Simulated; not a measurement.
Runs of the program on Al2O3. It takes space group C2/c (No. 15, monoclinic). The conventional cell has a = 8.867 Å, b = 5.740 Å, c = 5.146 Å, α = 90.00°, β = 115.17°, γ = 90.00°. Around Al (site symmetry 1) lie 5 O at 1.78 to 2.02 Å. Around O (site symmetry 1) lie 3 Al at 1.78 to 1.89 Å. Around O (site symmetry 2) lie 4 Al at 1.88 to 2.02 Å. The cell comes from a database or a generator and needn't be the stable form of this composition.

```csv
level,cutoff (eV),gap on the mesh (eV),pressure (GPa),largest force (eV/Å)
PBE,420,4.60,0.7,0.05
LDA,420,4.42,-7.3,0.37
PBEsol,420,4.48,-2.6,0.12
BLYP,420,4.74,2.6,0.07
RPBE,420,4.79,4.2,0.18
revPBE,420,(a),3.4,(b)
r2SCAN,500,5.25,-4.6,0.23
```

Alike in all rows: task projected density of states; potentials or basis built-in PAW; no spin polarisation; cell as given; k mesh 6 × 6 × 6; smearing fermi-dirac 0.05 eV.

Q: Fill in the values left out.

A: (a) 4.76; (b) 0.14.

Caveats: the PAW data sets come from PBE, with cores solved anew for the run's functional, which leaves a small shift of forces and pressure (some runs).

A k mesh can miss the band edges.

Timing: 7 timed runs behind this (inputs of 10 atoms) took 17 to 33 s of wall time each (median 18 s), on 4 threads of Arm Neoverse V2. Launch command: `dft run input.yaml --threads 4 --pin off --max-ram 11264MiB --backend cpu --events-out ev --progress --plain --runs-dir out`. The hosts were shared, so the times are rough. The program was a development build.
